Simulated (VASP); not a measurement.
Nb4GaSe8:

```
Nb Ga Se
1.0
     0.00000    5.21000    5.21000
     5.21000    0.00000    5.21000
     5.21000    5.21000    0.00000
Nb Ga Se
4 1 8
Cartesian
  4.1357 4.1357 4.1357
  4.1357 6.2843 6.2843
  6.2843 6.2843 4.1357
  6.2843 4.1357 6.2843
  0.0000 0.0000 0.0000
  6.6240 6.6240 6.6240
  6.6240 3.7960 3.7960
  3.7960 3.7960 6.6240
  3.7960 6.6240 3.7960
  1.4004 1.4004 1.4004
  1.4004 3.8096 3.8096
  3.8096 3.8096 1.4004
  3.8096 1.4004 3.8096
```

```yaml
Program: VASP 6.6.1
Task: relaxation of cell and atoms
Functional: PBEsol
Potentials_or_basis: VASP PAW PBE potentials, release 64 (Nb_sv, Ga_d, Se)
Cutoff: 600 eV
k_mesh: 6 × 6 × 6
Occupations: methfessel-paxton, width 0.1 eV
Spin: no spin polarisation
```

At the start: pressure -1.6 GPa; volume 21.76 Å³/atom.

Problem. Where does the relaxation end?

Solution. Over 6 steps the energy falls by 2.2 meV/atom and the volume is 21.41 Å³/atom (-1.6 %); space group F-43m (No. 216, to 0.05 Å).

Step by step:
```csv
step,energy change (eV),largest force (eV/Å),pressure (GPa),volume (Å³)
1,0.0000,0.2310,-1.60,282.84
2,0.0187,0.5275,2.36,274.02
3,-0.0235,0.1551,0.02,279.02
4,-0.0282,0.0571,0.01,278.59
5,-0.0288,0.0560,0.01,278.37
6,-0.0292,0.0066,0.00,278.39
```

Final structure:
```yaml
crystal:
  lattice:
    - [0.00000, 5.18254, 5.18254]
    - [5.18254, 0.00000, 5.18254]
    - [5.18254, 5.18254, 0.00000]
  atoms:
    - { symbol: Nb, position: [0.39698, 0.39698, 0.39698] }
    - { symbol: Nb, position: [0.80907, 0.39698, 0.39698] }
    - { symbol: Nb, position: [0.39698, 0.39698, 0.80907] }
    - { symbol: Nb, position: [0.39698, 0.80907, 0.39698] }
    - { symbol: Ga, position: [0.00000, 0.00000, 0.00000] }
    - { symbol: Se, position: [0.63596, 0.63596, 0.63596] }
    - { symbol: Se, position: [0.09212, 0.63596, 0.63596] }
    - { symbol: Se, position: [0.63596, 0.63596, 0.09212] }
    - { symbol: Se, position: [0.63596, 0.09212, 0.63596] }
    - { symbol: Se, position: [0.13534, 0.13534, 0.13534] }
    - { symbol: Se, position: [0.59399, 0.13534, 0.13534] }
    - { symbol: Se, position: [0.13534, 0.13534, 0.59399] }
    - { symbol: Se, position: [0.13534, 0.59399, 0.13534] }
```

Caveat: the PAW data sets were made with another functional, which shifts forces and pressure a little.

The PBEsol cell relaxation behind this (13 atoms in its input) took 7.5 min of wall time on 4 MPI ranks of AMD EPYC 9R45 (Zen 5). The command was `mpirun -np 4 vasp_std > vasp.out`. The host was shared, so the time is rough.
